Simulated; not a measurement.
# Zn (C2/m): notebook

The runs below take Zn through single point, equation of state, with LDA.

All numbers are computed with an electronic-structure code; they aren't measurements. Logs are shortened: lines on timing, memory, paths and dates and some standing lists are left out, and cuts for length are marked.

### 1 The structure

It takes space group C2/m (No. 12, monoclinic). The conventional cell has a = 4.536 Å, b = 2.617 Å, c = 7.472 Å, α = 90.00°, β = 102.30°, γ = 90.00°. Zn (site symmetry m) has 12 Zn at 2.62 to 2.89 Å as nearest neighbours. Zn (site symmetry 2/m) is surrounded by 12 Zn at 2.62 to 2.89 Å.

This isn't the form of Zn at room conditions, which is hcp.

### 2 Single point, LDA, 13.58 Å³/atom (volume scaled by 0.94)

Contents of input.yaml:

```yaml
crystal:
  lattice:
    - [2.2218679943, -1.2817756984, 0.0]
    - [2.2218679943, 1.2817756984, 0.0]
    - [-1.559223414, 0.0, 7.1513784527]
  atoms:
    - { symbol: Zn, position: [0.77801786, 0.77801786, 0.33450498] }
    - { symbol: Zn, position: [0.22198214, 0.22198214, 0.66549502] }
    - { symbol: Zn, position: [0.0, 0.0, 0.0] }
hamiltonian:
  xc: lda
  pseudopotentials: { kind: paw }
kpoints:
  mp_grid: { grid: [12, 12, 4] }
scf:
  occupations: { method: fermi_dirac, width: 0.05 }
output:
  forces: true
  stress: true
  eigenvalues: true
  write_density: true
  write_potential: true
  elf: true
  volumetric_format: npy
```

Potentials or basis: built-in PAW.

Launch:

```
$ dft run input.yaml --threads 2 --pin off --max-ram 5632MiB --backend cpu --events-out ev --progress --plain --runs-dir out
```

The program printed:

```text
Warning: RAYON_NUM_THREADS=2 ignored (pool sized by the plan → 2); use --threads N
Engine: dft, x86_64-unknown-linux-gnu
Pseudopotentials: kind: paw
Pseudopotential: Zn, paw, valence charge 12, recommended cutoff 420 eV (normal), Zn.paw
Functional definition: SPW92
  exchange = slater_x
  correlation = pw_c
Crystal: 3 atoms, lattice volume = 40.733 Å³
Basis set: ecut = 420 eV, 817 PW (Γ)
Bands: 22, of which v1, the nominal top of the filled ones, is band 18 counted from 1 (17 counted from 0)
Symmetry: 4 space group operations
Space group: C2/m (ITA 12), of the structure as read, at distance tolerance 3.4e-5 Å
k-points: 164 of 576
Non-local potential: Zn, projectors of the file, l = 0: 2, l = 1: 2, l = 2: 3, l = 3: 1
PAW form: soft (Blöchl's): semilocal exchange-correlation on the pseudo side does not see the compensation charge
PAW frozen core: Zn, regenerated for the run's functional, and the local potential with it (the file was generated under x = pbe(κ = 0.804, μ = 0.2195149727645171), c = pbe(β = 0.06672455060314922))
PAW one-centre angular grid: Zn, 590 points (default); XC on 64 Gauss nodes
Initial density: superposition of atomic densities (neutral atoms: chi_scale 0, normalization atom), corrected by the library's trained network
Initial wavefunctions: pseudopotential atomic-orbital guess
Functional: x = slater, c = lda
SCF iter   1: F=—  HF=-9738.739734 eV  |F-HF|=—  |Δ(HF+E_count)|=         —  Δρ=6.41e-3  dr2=6.06e-3  ethr=1.77e-3  ⟨swp⟩=5.8  Hψ=15713  notcnv=0
preconditioner: auto → none  [metal: Δε(μ)=0.016 eV  Ē_g=12.204 eV  σ=0.050 eV  W_gap=0.08  n_scr=6 (ndim 8)  ℏωp=34.9 eV  f_vac=0.000  D(μ)=0.83/eV (n_scr^D=4)  sad-step TF]
SCF iter   2: F=—  HF=-9738.738917 eV  |F-HF|=—  |Δ(HF+E_count)|=   8.17e-4  Δρ=1.67e-3  dr2=6.59e-4  ethr=1.68e-5  ⟨swp⟩=2.0  Hψ=8519  notcnv=0
SCF iter   3: F=—  HF=-9738.738611 eV  |F-HF|=—  |Δ(HF+E_count)|=   3.06e-4  Δρ=1.45e-3  dr2=3.12e-4  ethr=1.83e-6  ⟨swp⟩=2.0  Hψ=6393  notcnv=0
SCF iter   4: F=—  HF=-9738.738661 eV  |F-HF|=—  |Δ(HF+E_count)|=   4.96e-5  Δρ=5.80e-4  dr2=4.74e-4  ethr=8.67e-7  ⟨swp⟩=2.6  Hψ=6385  notcnv=0
SCF iter   5: F=—  HF=-9738.738578 eV  |F-HF|=—  |Δ(HF+E_count)|=   8.29e-5  Δρ=8.35e-5  dr2=1.00e-5  ethr=8.67e-7  ⟨swp⟩=1.5  Hψ=3733  notcnv=0
SCF iter   6: F=—  HF=-9738.738577 eV  |F-HF|=—  |Δ(HF+E_count)|=   4.49e-7  Δρ=3.90e-5  dr2=3.54e-7  ethr=2.79e-8  ⟨swp⟩=2.6  Hψ=6223  notcnv=0
SCF iter   7: F=—  HF=-9738.738577 eV  |F-HF|=—  |Δ(HF+E_count)|=   3.16e-7  Δρ=2.15e-5  dr2=1.40e-7  ethr=2.78e-10  ⟨swp⟩=9.7  Hψ=29029  notcnv=0
SCF iter   8: F=-9738.738577 eV  HF=-9738.738577 eV  |F-HF|=8.76e-9  |Δ(HF+E_count)|=   4.56e-8  Δρ=4.36e-6  dr2=8.13e-9  ethr=2.78e-10  ⟨swp⟩=8.4  Hψ=24185  notcnv=0
SCF 1 converged in 8 iterations: F = -9738.738577 eV  dr2 = 8.13e-9
SCF converged after 8 iterations
Free energy (F): -9738.738577 eV
Harris-Foulkes:  -9738.738577 eV  (|F-HF|=8.76e-9)
Internal energy: -9738.731768 eV  (E = F + TS)
E sigma→0 (E₀):  -9738.735173 eV
Entropy (-TS):   -0.006809 eV (-2.270 meV/atom)
Fermi energy:    12.514523 eV
--- Per-component energies (eV) ---
  E_band       = 183.160526
  E_kinetic    = 398.107376
  E_local      = -4399.800001  (includes V_loc(G=0)·N_el)
  E_nonlocal   = 1837.803043
  E_hartree    = 1843.689436
  E_xc         = -410.957348
  E_vxc        = -165.968864  (∫ρ·V_xc dr)
  E_paw        = -5256.978470  (= ΣΔE_a)
  E_vpaw       = -1174.355491  (= ΣTr[D̂ρ^β])
  E_aug_tail   = -0.001128  (compensation charges beyond the density's cutoff)
  E_ewald      = -3755.266101
  E_core_change = 4.671424  (= ΣΔE_core)
  E_smearing   = -0.006809  (= −TS)
  E_closure    = -0.000000  (closes the sum)
  Σ components = -9738.738577   (vs F -9738.738577, Δ=0.00e0)
--- Forces (eV/Å), atoms counted from 1 ---
  atom   1  Zn    -0.00210883     0.00000000    -0.01086373
  atom   2  Zn     0.00210883    -0.00000000     0.01086373
  atom   3  Zn     0.00000000     0.00000000    -0.00000000
  max |Σ_I F_I| component: 4.34e-19 eV/Å
--- Stress (GPa, compression-positive) ---
       -1.571110      -0.000000      -0.250911
       -0.000000      -1.795951      -0.000000
       -0.250911      -0.000000       4.300702
  P = ⅓ Tr σ = 0.3112 GPa (3.112 kbar)
--- Band table (eV; the first three rows and the last of 164) ---
  k-point 0: bands = ["1.0844", "3.0190", "3.0283", "4.1139", "4.3916", "4.3939", "4.4062", "4.4116", "4.4484", "4.4542", "4.8822", "4.8887", "5.0739", "5.0753", "5.0811", "5.0883", "5.1462", "5.1771", "14.1657", "14.2296", "26.8645", "30.7246"]
  k-point 1: bands = ["1.2657", "2.4989", "3.1957", "4.1158", "4.3677", "4.3919", "4.3941", "4.4093", "4.4145", "4.4454", "4.4496", "4.9018", "4.9058", "5.0188", "5.0193", "5.1209", "5.1255", "6.6783", "11.3960", "17.3418", "24.3399", "31.3978"]
  k-point 2: bands = ["1.7603", "1.8066", "3.2272", "4.1501", "4.1534", "4.3888", "4.3924", "4.4168", "4.4232", "4.4389", "4.4410", "4.9400", "4.9490", "4.9576", "4.9706", "5.1365", "5.1412", "8.2374", "9.4312", "20.7197", "20.8100", "31.2422"]
  k-point 163: bands = ["3.4614", "3.5225", "3.5297", "3.8060", "3.8484", "4.2568", "4.5824", "4.7063", "4.9137", "4.9706", "4.9830", "5.1920", "5.3441", "5.3593", "5.3661", "9.2677", "10.0900", "10.6638", "13.2735", "13.4880", "14.4345", "19.5901"]
```

It took 2 s on 2 threads of AMD EPYC 9R45 (Zen 5), shared host; peak memory 0.46 GiB.

What came out:

* Free energy: -9738.7386 eV
* Pressure: 0.3 GPa
* Largest force: 0.011 eV/Å
* Band gap on the k mesh: none (metal or under the smearing width)

Caveat: the PAW data sets come from PBE, with cores solved anew for the run's functional, which leaves a small shift of forces and pressure.

### 3 Single point, LDA, 13.87 Å³/atom (volume scaled by 0.96)

Edit input.yaml of step 2 so:

```diff
@@ -2,5 +2,5 @@
   lattice:
-    - [2.2218679943, -1.2817756984, 0.0]
-    - [2.2218679943, 1.2817756984, 0.0]
-    - [-1.559223414, 0.0, 7.1513784527]
+    - [2.2375154675, -1.2908025853, 0.0]
+    - [2.2375154675, 1.2908025853, 0.0]
+    - [-1.5702042224, 0.0, 7.2017419322]
   atoms:
```

Potentials or basis: built-in PAW.

Launch:

```
$ dft run input.yaml --threads 2 --pin off --max-ram 5632MiB --backend cpu --events-out ev --progress --plain --runs-dir out
```

Wall time 1.8 s (2 threads of AMD EPYC 9R45 (Zen 5), shared host); peak memory 0.47 GiB.

It converged, with:

```yaml
Free_energy: -9738.7345 eV
Pressure: -1.8 GPa
Largest_force: 0.009 eV/Å
Band_gap_on_the_k_mesh: none (metal or under the smearing width)
```

Caveat: the PAW data sets come from PBE, with cores solved anew for the run's functional, which leaves a small shift of forces and pressure.

### 4 Single point, LDA, 14.16 Å³/atom (volume scaled by 0.98)

Edit input.yaml of step 3 so:

```diff
@@ -2,5 +2,5 @@
   lattice:
-    - [2.2375154675, -1.2908025853, 0.0]
-    - [2.2375154675, 1.2908025853, 0.0]
-    - [-1.5702042224, 0.0, 7.2017419322]
+    - [2.2529470963, -1.2997049534, 0.0]
+    - [2.2529470963, 1.2997049534, 0.0]
+    - [-1.5810335593, 0.0, 7.2514106874]
   atoms:
```

Launch:

```
$ dft run input.yaml --threads 2 --pin off --max-ram 5632MiB --backend cpu --events-out ev --progress --plain --runs-dir out
```

Wall time 2.1 s (2 threads of AMD EPYC 9R45 (Zen 5), shared host); peak memory 0.46 GiB.

Results (log left out):

* Free energy: -9738.7199 eV
* Pressure: -3.6 GPa
* Largest force: 0.009 eV/Å
* Band gap on the k mesh: none (metal or under the smearing width)

Caveat: the PAW data sets come from PBE, with cores solved anew for the run's functional, which leaves a small shift of forces and pressure.

### 5 Single point, LDA, 14.44 Å³/atom

Edit input.yaml of step 4 so:

```diff
@@ -2,5 +2,5 @@
   lattice:
-    - [2.2529470963, -1.2997049534, 0.0]
-    - [2.2529470963, 1.2997049534, 0.0]
-    - [-1.5810335593, 0.0, 7.2514106874]
+    - [2.2681701736, -1.30848701, 0.0]
+    - [2.2681701736, 1.30848701, 0.0]
+    - [-1.5917165425, 0.0, 7.3004081919]
   atoms:
@@ -20,5 +20 @@
   eigenvalues: true
-  write_density: true
-  write_potential: true
-  elf: true
-  volumetric_format: npy
```

Launch:

```
$ dft run input.yaml --threads 2 --pin off --max-ram 5632MiB --backend cpu --events-out ev --progress --plain --runs-dir out
```

Run time: 1.7 s. Hardware: 2 threads of AMD EPYC 9R45 (Zen 5), shared host; peak memory 0.46 GiB.

The run converged. Its results:

- Free energy: -9738.6961 eV
- Pressure: -5.2 GPa
- Largest force: 0.009 eV/Å
- Band gap on the k mesh: none (metal or under the smearing width)

Caveat: the PAW data sets come from PBE, with cores solved anew for the run's functional, which leaves a small shift of forces and pressure.

### 6 Single point, LDA, 14.73 Å³/atom (volume scaled by 1.02)

Edit input.yaml of step 5 so:

```diff
@@ -2,5 +2,5 @@
   lattice:
-    - [2.2681701736, -1.30848701, 0.0]
-    - [2.2681701736, 1.30848701, 0.0]
-    - [-1.5917165425, 0.0, 7.3004081919]
+    - [2.2831916059, -1.3171527394, 0.0]
+    - [2.2831916059, 1.3171527394, 0.0]
+    - [-1.6022580189, 0.0, 7.348756675]
   atoms:
```

Potentials or basis: built-in PAW.

Launch:

```
$ dft run input.yaml --threads 2 --pin off --max-ram 5632MiB --backend cpu --events-out ev --progress --plain --runs-dir out
```

It took 1.8 s on 2 threads of AMD EPYC 9R45 (Zen 5), shared host; peak memory 0.46 GiB.

Results (log left out):

```yaml
Free_energy: -9738.6644 eV
Pressure: -6.5 GPa
Largest_force: 0.009 eV/Å
Band_gap_on_the_k_mesh: none (metal or under the smearing width)
```

Caveat: the PAW data sets come from PBE, with cores solved anew for the run's functional, which leaves a small shift of forces and pressure.

### 7 Single point, LDA, 15.02 Å³/atom (volume scaled by 1.04)

Edit input.yaml of step 6 so:

```diff
@@ -2,5 +2,5 @@
   lattice:
-    - [2.2831916059, -1.3171527394, 0.0]
-    - [2.2831916059, 1.3171527394, 0.0]
-    - [-1.6022580189, 0.0, 7.348756675]
+    - [2.2980179408, -1.325705919, 0.0]
+    - [2.2980179408, 1.325705919, 0.0]
+    - [-1.6126625833, 0.0, 7.3964772113]
   atoms:
```

Launch:

```
$ dft run input.yaml --threads 2 --pin off --max-ram 5632MiB --backend cpu --events-out ev --progress --plain --runs-dir out
```

Wall time 1.8 s (2 threads of AMD EPYC 9R45 (Zen 5), shared host); peak memory 0.46 GiB.

It converged, with:

```yaml
Free_energy: -9738.6257 eV
Pressure: -7.7 GPa
Largest_force: 0.009 eV/Å
Band_gap_on_the_k_mesh: none (metal or under the smearing width)
```

Caveat: the PAW data sets come from PBE, with cores solved anew for the run's functional, which leaves a small shift of forces and pressure.

### 8 Single point, LDA, 15.31 Å³/atom (volume scaled by 1.06)

Edit input.yaml of step 7 so:

```diff
@@ -2,5 +2,5 @@
   lattice:
-    - [2.2980179408, -1.325705919, 0.0]
-    - [2.2980179408, 1.325705919, 0.0]
-    - [-1.6126625833, 0.0, 7.3964772113]
+    - [2.3126553924, -1.3341501334, 0.0]
+    - [2.3126553924, 1.3341501334, 0.0]
+    - [-1.6229345964, 0.0, 7.4435898014]
   atoms:
```

Launch:

```
$ dft run input.yaml --threads 2 --pin off --max-ram 5632MiB --backend cpu --events-out ev --progress --plain --runs-dir out
```

Run time: 1.8 s. Hardware: 2 threads of AMD EPYC 9R45 (Zen 5), shared host; peak memory 0.47 GiB.

The run converged. Its results:

```
Free energy            : -9738.5810 eV
Pressure               : -8.8 GPa
Largest force          : 0.009 eV/Å
Band gap on the k mesh : none (metal or under the smearing width)
```

Caveat: the PAW data sets come from PBE, with cores solved anew for the run's functional, which leaves a small shift of forces and pressure.

### 9 Equation of state, LDA

Potentials or basis: built-in PAW.

No new run: the results of the series are fitted here.

What came out:

* Equilibrium volume: 13.62 Å³/atom (rough: see the caveat)
* Bulk modulus at fixed shape and positions: 103 GPa (rough)

Energy against volume, from the lowest point:
```
volume (Å³/atom)  energy (meV/atom)
          13.578               0.00
          13.867               1.36
          14.156               6.22
          14.444              14.15
          14.733              24.73
          15.022              37.62
          15.311              52.53
```

Caveat: the minimum lies near or beyond the end of the volumes run; the cell was scaled at fixed shape and fractional positions, which overstates the stiffness of a crystal with free parameters, most of all of layers and chains.
